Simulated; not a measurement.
Input and command of a plane-wave DFT calculation:

```yaml
crystal:
  lattice:
    - [-4.0604737427, 0.0, 0.0]
    - [0.0, 5.7423770365, 0.0]
    - [0.0, 0.0, -12.181421228]
  atoms:
    - { symbol: Al, position: [0.0, 0.0, 0.0] }
    - { symbol: As, position: [1.0, 0.75, 0.8333333333] }
    - { symbol: Ga, position: [0.5, 0.5, 0.8333333333] }
    - { symbol: As, position: [0.5, 0.25, 1.0] }
    - { symbol: Ga, position: [0.0, 0.0, 0.6666666667] }
    - { symbol: As, position: [1.0, 0.75, 0.5] }
    - { symbol: Ga, position: [0.5, 0.5, 0.5] }
    - { symbol: As, position: [0.5, 0.25, 0.6666666667] }
    - { symbol: Ga, position: [0.0, 0.0, 0.3333333333] }
    - { symbol: As, position: [1.0, 0.75, 0.1666666667] }
    - { symbol: Ga, position: [0.5, 0.5, 0.1666666667] }
    - { symbol: As, position: [0.5, 0.25, 0.3333333333] }
basis:
  ecutwfc: 420
kpoints:
  mp_grid: { grid: [8, 6, 4] }
hamiltonian:
  xc: pbe
scf:
  occupations: { method: gaussian, width: 0.1 }
output:
  forces: true
  stress: true
  eigenvalues: true
  populations: true
  write_density: true
  write_potential: true
  elf: true
  volumetric_format: npy
relax:
  adjacent_minimum: "off"
  f_tol: 0.01
  max_steps: 45
  cell: { stress_tol: 0.05 }
```

```bash
dft run input.yaml --threads 2 --pin off --max-ram 5120MiB --backend cpu --events-out ev --progress --plain --runs-dir out
```

Processor: Arm Neoverse N1, 2 threads, on a host shared with other jobs.

Task: How long does it run, and how much memory does it take?

Result: About 10 min on 2 threads of Arm Neoverse N1, with other jobs on the host, peak memory 1.4 GiB. It solves 95 bands at 60 k points (the mesh reduced by the symmetry that the task leaves, which can be less than the crystal's) with about 5595 plane waves (on the last cell), in 18 SCF iterations over 3 ionic steps.
